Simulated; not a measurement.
## NbPd2 under changes of volume

One of the cells (15.734 Å³/atom); the others are scaled copies at fixed shape and fractional positions:

```xyz
3
Lattice="-1.4176 1.9723 4.2205 1.4176 -1.9723 4.2205 1.4176 1.9723 -4.2205" Properties=species:S:1:pos:R:3 pbc="T T T"
Pd    0.0000    0.0000    2.8144
Pd    0.0000    0.0000    5.6265
Nb    0.0000    0.0000    0.0000
```

The cell comes from a database or a generator and needn't be the stable form of this composition.

| Quantity | Value |
| --- | --- |
| Program | unnamed code |
| Functional | PBE |
| Potentials or basis | built-in PAW |
| Cutoff | 420 eV (not typed: the program's choice for these potentials) |
| k mesh | 11 × 11 × 11 |
| Occupations | fermi-dirac, width 0.05 eV |
| Spin | no spin polarisation |

```csv
volume (Å³/atom),energy over the lowest point (meV/atom),pressure (GPa),largest force (eV/Å)
14.790,?,?,?
15.104,24.98,11.2,0.031
15.419,7.97,6.3,0.048
15.734,0.00,2.0,0.065
16.048,0.08,-1.9,0.081
16.363,7.32,-5.3,0.096
16.678,20.93,-8.4,0.111
```

Task: What does the run at 14.790 Å³/atom give?

Result: Energy over the lowest point 52.15 meV/atom; pressure 16.7 GPa; largest force 0.013 eV/Å.

Worked out: A Birch-Murnaghan fit of order 3 (a polynomial in V^(-2/3)) to the other rows has its minimum at 15.89 Å³/atom with B0 = V·E''(V) = 195 GPa and B' = 4.9 at fixed shape and positions, which overstates the stiffness. It gives 52.07 meV/atom at 14.790 Å³/atom, against the run's 52.15, and -dE/dV = 16.6 GPa, against 16.7.

Energies are extrapolated to zero smearing.

Run times: 7 timed runs behind this (PBE single point; inputs of 3 atoms) took 5.6 to 10 s of wall time each (median 10 s), on 2 threads of Arm Neoverse V1. Launch command: `dft run input.yaml --threads 2 --pin off --max-ram 5120MiB --backend cpu --events-out ev --progress --plain --runs-dir out`. The hosts were shared, and the program was a development build.
